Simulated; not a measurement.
input.yaml for KNaCl2

```yaml
crystal:
  lattice:
    - [2.0863204489, 1.2045376728, 6.9494889109]
    - [-2.0863204489, 1.2045376728, 6.9494889109]
    - [0.0, -2.4090753456, 6.9494889109]
  atoms:
    - { symbol: K, position: [0.5, 0.5, 0.5] }
    - { symbol: Na, position: [0.0, 0.0, 0.0] }
    - { symbol: Cl, position: [0.7404658, 0.7404658, 0.7404658] }
    - { symbol: Cl, position: [0.2595342, 0.2595342, 0.2595342] }
basis: {}
kpoints:
  mp_grid: { grid: [3, 3, 3], shift: [0, 0, 0.5] }
hamiltonian:
  xc: pbe
  hubbard: { sites: [{ species: Cl, l: p, u_eff: 1.4 }] }
  pseudopotentials: { kind: paw, source: dft }
scf:
  occupations: { method: tetrahedron }
output:
  forces: true
  stress: true
  eigenvalues: true
```

Command:

```bash
dft run input.yaml --threads 1 --pin off --max-ram 1331MiB --backend cpu --events-out ev --progress --plain --runs-dir out
```

From the log (HF is the Harris–Foulkes energy, dr2 the density residual in eV):

```text
Warning: output.forces, output.stress, relax.cell or npt_langevin: where a Kohn–Sham band that disperses or a degenerate level is filled in part under the method tetrahedron, the forces or the stress that this run publishes need not agree with its energy (scf.occupations.method in the input reference, under Limitations); prefer a smearing scheme for the forces or the stress
Warning: crystal.symmetry: narrowed to the stabiliser of the k-point mesh — unitary ops 12 → 4; excluded 8 operations that carry a point of the 3×3×3 mesh (shift [0, 0, 0.5]) off the mesh (the run samples exactly the mesh kpoints.mp_grid names, as under crystal.symmetry.detect: false, and its converged state has the mesh's symmetry, not the crystal's …
basis.fft_grid_basis auto: the FFT boxes are laid along the combinations [[1, 0, -1], [0, 1, -1], [0, 0, 1]] of the cell's own vectors, 4.173, 4.173 and 7.355 Å long. The dense box has 45×45×72 points. Along the cell's own vectors, as sized, it would have 72×72×72, 2.56 times as many. Of the 12 symmetry operations that the crystal satisfies within crystal.symmetry.tolerance (time reversal apart …
K: projections on atomic orbitals take those of the free atom [Ne] 3s2 3p6 4s1, of charge +0.00 (hamiltonian.pseudopotentials.projection_atoms); the dataset's partial waves leave at most 9.3e-9 of an orbital's norm unspanned inside its sphere
Na: projections on atomic orbitals take those of the free atom [He] 2s2 2p6 3s1, of charge +0.00 (hamiltonian.pseudopotentials.projection_atoms); the dataset's partial waves leave at most 1.8e-9 of an orbital's norm unspanned inside its sphere
Cl: projections on atomic orbitals take those of the free atom [Ne] 3s2 3p5, of charge +0.00 (hamiltonian.pseudopotentials.projection_atoms); the dataset's partial waves leave at most 5.2e-9 of an orbital's norm unspanned inside its sphere
band count auto-derived: 22 (N_el = 32.0; filled up to band 16; 20 by the electrons, moments and atoms)
Pseudopotential: K, paw, valence charge 9, recommended cutoff 390 eV (normal)
Pseudopotential: Na, paw, valence charge 9, recommended cutoff 700 eV (normal)
Pseudopotential: Cl, paw, valence charge 7, recommended cutoff 660 eV (normal)
Crystal: 4 atoms, lattice volume = 104.787 Å³
Basis set: ecut = 700 eV, 4355 PW (Γ), FFT grids on a1−a3, a2−a3, a3, exchange–correlation on 90×90×144 points (8 copies of the dense FFT grid, shifted against one another)
Bands: 22, of which v1, the nominal top of the filled ones, is band 16 counted from 1 (15 counted from 0)
Symmetry: 4 space group operations
k-points: 10 of 27
Initial density: superposition of atomic densities
SCF iter   1: HF=-5192.268480 eV  Δρ=7.96e-2  dr2=5.88e0
SCF iter   2: HF=-5190.071472 eV  Δρ=2.25e-2  dr2=5.69e-1
SCF iter   3: HF=-5189.911449 eV  Δρ=9.51e-3  dr2=7.03e-2
SCF iter   4: HF=-5189.919437 eV  Δρ=1.51e-3  dr2=3.70e-3
SCF iter   5: HF=-5189.921258 eV  Δρ=5.86e-4  dr2=2.70e-4
SCF iter   6: HF=-5189.921765 eV  Δρ=2.18e-4  dr2=3.12e-5
SCF iter   7: HF=-5189.921876 eV  Δρ=3.42e-5  dr2=9.87e-7
SCF iter   8: F=-5189.921880 eV  HF=-5189.921879 eV  Δρ=6.63e-6  dr2=5.51e-8
SCF 1 converged in 8 iterations: F = -5189.921880 eV  dr2 = 5.51e-8
SCF converged after 8 iterations
Stability not checked: this state was not tested for a lower state beside it, because cold or Methfessel-Paxton smearing, or corrected tetrahedra, fill the levels in a way that the test cannot read (fill_not_monotonic; see scf.lower_state_search)
Free energy (F): -5189.921880 eV
E sigma→0 (E₀):  -5189.921880 eV
Fermi energy:    0.491752 eV
--- Forces (eV/Å), atoms counted from 1 ---
  atom   1  K      0.00000000     0.00000000     0.00000000
  atom   2  Na     0.00000000     0.00000000     0.00000000
  atom   3  Cl     0.00000000     0.00140483     0.04098069
  atom   4  Cl     0.00000000    -0.00140483    -0.04098069
--- Stress (GPa, compression-positive) ---
        1.106723      -0.000000       0.000000
       -0.000000       1.001511      -0.006475
        0.000000      -0.006475       0.989313
  P = ⅓ Tr σ = 1.0325 GPa (10.325 kbar)
```

These settings were drawn at random to show what each does; none of the numbers is a converged property of the crystal. Under a U the state reached may not be the lowest.

Timing: 5 timed runs behind this took 2.2 to 11 s of wall time each (median 5.9 s), on one thread (processor not recorded). Of these: PBE single point, 6.5 s; PBE+U single point, 11 s. The times give a sense of scale, and aren't a controlled comparison. The program was a development build.
